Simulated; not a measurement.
**TiRh: one input, then a changed one**

The cell is COD entry 1523124, as deposited and not checked against the literature; nothing was relaxed. The listed cell was then made from it by scaling, straining or moving an atom.

First run: DFT, PBE, all-electron PAW with datasets made for the crystal, scalar-relativistic.

Command: `dft run input.yaml --threads 1 --pin off --max-ram 2048MiB --backend cpu --events-out ev --progress --plain --runs-dir out` The run took 24 s on 1 thread of Arm Neoverse V1, with other jobs on the host, peak memory 0.62 GiB.

```yaml
crystal:
  lattice:
    - [2.988, 0.0, 0.0]
    - [0.0, 2.988, 0.0]
    - [0.0, 0.0, 3.35]
  atoms:
    - { symbol: Ti, position: [0.5, 0.5, 0.5] }
    - { symbol: Rh, position: [0.0, 0.0, 0.023880597] }
kpoints:
  mp_grid: { grid: [11, 11, 10] }
scf:
  occupations: { method: fermi_dirac, width: 0.05 }
hamiltonian:
  xc: pbe
  pseudopotentials: { kind: all_electron, datasets: crystal }
output:
  forces: true
  stress: true
  eigenvalues: true
  efg: { contact_densities: true }
```

Result: converged; pressure 0.94 GPa; largest force 0.365 eV/Å; 10 SCF iterations.

Spin polarisation is left out, and whether a magnetic state lies lower isn't shown here.

The input is then changed:

```diff
@@ -10,5 +10,5 @@
   mp_grid: { grid: [11, 11, 10] }
 scf:
-  occupations: { method: fermi_dirac, width: 0.05 }
+  occupations: { method: methfessel_paxton, width: 0.2 }
 hamiltonian:
   xc: pbe
```

Task: What does the second run give?

Result: It converged; energy at zero smearing +0.2 meV/atom from the first run; pressure 0.88 GPa; largest force 0.364 eV/Å; 10 SCF iterations.
